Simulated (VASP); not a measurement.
Wanted: the native input for a VASP 6.6.1 run.

| Item | Value |
| --- | --- |
| Task | single point |
| Functional | PBE |
| Potentials or basis | VASP PAW PBE potentials, release 64 (H, Br) |
| Cutoff | 520 eV |
| k mesh | 6 × 6 × 4 |
| Occupations | gaussian, width 0.02 eV |
| Spin | no spin polarisation |
| Dipole correction | no |
| Further INCAR settings | ALGO = Normal; EDIFF = 1e-06; NBANDS = 16 |

The structure of HBr lies in POSCAR:

```
HBr
1.0
    3.1623870254     -2.7432689509      0.0000000000
    3.1623870254      2.7432689509      0.0000000000
    0.0000000000      0.0000000000      5.8339933004
H Br
2 2
Direct
    0.9190000000      0.0810000000      0.8300000000
    0.0810000000      0.9190000000      0.3300000000
    0.7500000000      0.2500000000      0.0000000000
    0.2500000000      0.7500000000      0.5000000000
```

The cell isn't the ideal one: Cl replaced by Br, lengths x 1.081, strained and moved within the space group.

One way to write it, as run:

INCAR

```
SYSTEM = HBr
  PREC = Accurate
  ENCUT = 520
  EDIFF = 1E-6
  ISMEAR = 0
  SIGMA = 0.02
  LREAL = .FALSE.
  LASPH = .TRUE.
  NELM = 80
  ALGO = Normal
  ISIF = 2
  LWAVE = .FALSE.
  LCHARG = .FALSE.
  GGA = PE
  NBANDS = 16
```

KPOINTS

```
Automatic mesh
0
G
  6 6 4
  0 0 0
```

Potentials or basis: VASP PAW PBE potentials, release 64 (H, Br).

Run with:

```bash
$ cat potpaw_PBE.64/H/POTCAR potpaw_PBE.64/Br/POTCAR > POTCAR
$ mpirun -np 1 vasp_std > vasp.out
```

It gave:

```
Pressure               : 3.9 GPa
Largest force          : 2.465 eV/Å
Band gap on the k mesh : 4.85 eV, direct
```

Caveat: forces of over 1 eV/Å show positions far from the minimum, so gaps and moduli don't describe the material at rest.

It took 25 s on 1 thread of Intel(R) Xeon(R) 6975P-C (Granite Rapids) (shared host), peak memory 0.23 GiB.
